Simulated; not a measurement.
Input, command and steps of a relaxation.

```yaml
crystal:
  lattice:
    - [-6.1982745794, 3.0991372897, 3.0991372897]
    - [-3.0991372897, 6.1982745794, -3.0991372897]
    - [-6.1982745794, -3.0991372897, -3.0991372897]
  atoms:
    - { symbol: Hg, position: [0.5, 0.0, 0.5] }
    - { symbol: Hg, position: [0.6666666667, 0.6666666667, 1.0] }
    - { symbol: Hg, position: [0.0, 0.0, 0.0] }
    - { symbol: Hg, position: [0.8333333333, 0.3333333333, 0.5] }
    - { symbol: Hg, position: [0.3333333333, 0.3333333333, 0.0] }
    - { symbol: Hg, position: [0.1666666667, 0.6666666667, 0.5] }
    - { symbol: Se, position: [0.125, 0.0, 0.625] }
    - { symbol: Se, position: [0.2916666667, 0.6666666667, 0.125] }
    - { symbol: Se, position: [0.625, 0.0, 0.125] }
    - { symbol: Se, position: [0.4583333333, 0.3333333333, 0.625] }
    - { symbol: Te, position: [0.9583333333, 0.3333333333, 0.125] }
    - { symbol: Se, position: [0.7916666667, 0.6666666667, 0.625] }
basis:
  ecutwfc: 420
kpoints:
  mp_grid: { grid: [6, 6, 6] }
hamiltonian:
  xc: pbesol
scf:
  occupations: { method: gaussian, width: 0.1 }
output:
  forces: true
  stress: true
  eigenvalues: true
relax:
  adjacent_minimum: "off"
  f_tol: 0.015
  max_steps: 60
  cell: { stress_tol: 0.15 }
```

```bash
dft run input.yaml --threads 2 --pin off --max-ram 5120MiB --backend cpu --events-out ev --progress --plain --runs-dir out
```

The calculation used DFT PBEsol, scalar-relativistic, plane waves, PAW.

Of 5 frames 4 are shown, positions in Å and forces in eV/Å; the SCF threshold varies from step to step. Steps run on the plane waves of an earlier cell, with a Pulay correction in the pressure. The basis is chosen afresh for the last frame, the zero of the energies, and at times for earlier ones too; energy and pressure can step there, also at an unchanged geometry. Where two frames share a geometry here, they differ by under 2 meV/atom and 0.3 GPa.

```xyz
12
Lattice="-6.1983 3.0991 3.0991 -3.0991 6.1983 -3.0991 -6.1983 -3.0991 -3.0991" Properties=species:S:1:pos:R:3:forces:R:3 pbc="T T T" step=1 free_energy_over_end_meV_per_atom=11.31 pressure_GPa=0.15
Hg   -6.1983    0.0000    0.0000   -0.0022   -0.0001    0.0108
Hg  -12.3965    3.0991   -3.0991    0.3898    0.3925   -0.4015
Hg    0.0000    0.0000    0.0000    0.3898   -0.4015    0.3925
Hg   -9.2974    3.0991    0.0000   -0.3769   -0.3902   -0.3902
Hg   -3.0991    3.0991    0.0000   -0.3990    0.3896    0.3896
Hg   -6.1983    3.0991   -3.0991   -0.0022    0.0108   -0.0001
Se   -4.6487   -1.5496   -1.5496   -0.0004   -0.0673    0.0268
Se   -4.6487    4.6487   -1.5496    0.0198    0.0153    0.0229
Se   -4.6487    1.5496    1.5496    0.0198    0.0229    0.0153
Se   -7.7478    1.5496   -1.5496   -0.0384    0.0002    0.0002
Te   -7.7478    4.6487    1.5496    0.0000    0.0009    0.0009
Se  -10.8470    4.6487   -1.5496   -0.0004    0.0268   -0.0673
12
Lattice="-6.2094 3.1050 3.1050 -3.1047 6.2096 -3.1045 -6.2089 -3.1045 -3.1045" Properties=species:S:1:pos:R:3:forces:R:3 pbc="T T T" step=2 free_energy_over_end_meV_per_atom=5.21 pressure_GPa=-0.33
Hg   -6.1910    0.0187   -0.0185    0.0314    0.0304   -0.0322
Hg  -12.3214    3.2106   -3.2095   -0.2077   -0.1962    0.1835
Hg    0.0968   -0.1053    0.1053   -0.2077    0.1835   -0.1962
Hg   -9.4496    3.0062   -0.0985    0.1385    0.2183    0.2183
Hg   -3.1987    3.2039    0.0992    0.2206   -0.2030   -0.2030
Hg   -6.1910    3.0862   -3.0860    0.0314   -0.0322    0.0304
Se   -4.6507   -1.6014   -1.4964   -0.0131    0.1510   -0.0990
Se   -4.6619    4.6481   -1.5500   -0.0338   -0.0369   -0.0173
Se   -4.6619    1.5547    1.5434   -0.0338   -0.0173   -0.0369
Se   -7.7595    1.5604   -1.5443    0.0737   -0.0171   -0.0171
Te   -7.7657    4.6503    1.5456    0.0137    0.0186    0.0186
Se  -10.8601    4.7134   -1.6011   -0.0131   -0.0990    0.1510
12
Lattice="-6.1967 3.0989 3.0989 -3.0983 6.1976 -3.0988 -6.1963 -3.0985 -3.0985" Properties=species:S:1:pos:R:3:forces:R:3 pbc="T T T" step=3 free_energy_over_end_meV_per_atom=0.20 pressure_GPa=-0.05
Hg   -6.1888    0.0078   -0.0093   -0.0085   -0.0123    0.0070
Hg  -12.3298    3.1725   -3.1744   -0.0503   -0.0304    0.0313
Hg    0.0632   -0.0760    0.0733   -0.0503    0.0313   -0.0304
Hg   -9.3770    3.0360   -0.0628    0.0592    0.0511    0.0511
Hg   -3.1581    3.1661    0.0673    0.0546   -0.0417   -0.0417
Hg   -6.1888    3.0895   -3.0910   -0.0085    0.0070   -0.0123
Se   -4.6464   -1.5670   -1.5243    0.0071   -0.0220    0.0179
Se   -4.6559    4.6357   -1.5479    0.0096    0.0112   -0.0032
Se   -4.6559    1.5509    1.5369    0.0096   -0.0032    0.0112
Se   -7.7355    1.5537   -1.5451   -0.0159    0.0013    0.0013
Te   -7.7404    4.6486    1.5498   -0.0137   -0.0101   -0.0101
Se  -10.8431    4.6733   -1.5669    0.0071    0.0179   -0.0220
12
Lattice="-6.1928 3.0980 3.0980 -3.0964 6.1966 -3.0986 -6.1940 -3.0992 -3.0992" Properties=species:S:1:pos:R:3:forces:R:3 pbc="T T T" step=5 free_energy_over_end_meV_per_atom=0.00 pressure_GPa=-0.01
Hg   -6.1845    0.0070   -0.0096   -0.0002   -0.0049    0.0003
Hg  -12.3347    3.1658   -3.1701   -0.0040    0.0032   -0.0014
Hg    0.0520   -0.0706    0.0685   -0.0040   -0.0014    0.0032
Hg   -9.3653    3.0428   -0.0556    0.0003    0.0073    0.0073
Hg   -3.1433    3.1580    0.0596    0.0089   -0.0023   -0.0023
Hg   -6.1845    3.0888   -3.0915   -0.0002    0.0003   -0.0049
Se   -4.6443   -1.5711   -1.5252    0.0010   -0.0010    0.0001
Se   -4.6520    4.6352   -1.5450    0.0009    0.0030   -0.0011
Se   -4.6520    1.5535    1.5368    0.0009   -0.0011    0.0030
Se   -7.7340    1.5534   -1.5450   -0.0027    0.0000    0.0000
Te   -7.7361    4.6451    1.5467   -0.0021   -0.0030   -0.0030
Se  -10.8371    4.6713   -1.5714    0.0010    0.0001   -0.0010
```

It took 8 min on 2 threads of Oxide Virtual Turin-like Processor (Zen 5) (shared host), peak memory 2.3 GiB.

Spin–orbit coupling is left out, which can shift energies with elements as heavy as these.